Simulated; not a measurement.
YSe:

```xyz
2
Lattice="0.0000 2.8515 2.8515 2.8515 0.0000 2.8515 2.8515 2.8515 0.0000" Properties=species:S:1:pos:R:3 pbc="T T T"
Y     2.8515    2.8515    2.8515
Se    0.0000    0.0000    0.0000
```

* Program: an electronic-structure code
* Task: relaxation of cell and atoms
* Functional: PBEsol
* Dispersion: D3(BJ)-ATM
* Potentials or basis: built-in PAW
* Cutoff: 420 eV (not typed: the program's choice for these potentials)
* k mesh: 8 × 8 × 8
* Occupations: fermi-dirac, width 0.05 eV
* Spin: no spin polarisation

At the start: volume 23.19 Å³/atom.

Question: How do energy, volume and symmetry change on relaxing?

Answer: It ends after 4 steps and the volume is 22.34 Å³/atom (-3.6 %); space group Fm-3m (No. 225, to 0.05 Å).

Step by step:
```tsv
step	energy change (eV)	largest force (eV/Å)	volume (Å³)
1	0.0000	0.0000	46.37
2	-0.0173	0.0000	44.82
3	-0.0175	0.0000	44.68
4	-0.0174	0.0000	44.68
```

Final structure:
```
Y Se
1.0
     0.00000    2.81641    2.81641
     2.81641    0.00000    2.81641
     2.81641    2.81641    0.00000
Y Se
1 1
Direct
  0.50000 0.50000 0.50000
  0.00000 0.00000 0.00000
```

Caveat: the plane-wave basis is chosen anew once the cell has moved, so the energies of steps on either side of that aren't comparable; pairwise dispersion overbinds metals, which lowers pressure and volume; the PAW data sets come from PBE, with cores solved anew for the run's functional, which leaves a small shift of forces and pressure.

The run behind this (2 atoms in its input) needed 2.3 s of wall time on 2 threads of Intel Xeon 6975P-C (Granite Rapids), with a peak memory of 0.4 GiB. The command was `dft run input.yaml --threads 2 --pin off --max-ram 5632MiB --backend cpu --events-out ev --progress --plain --runs-dir out`. The host was shared, and the program was a development build.
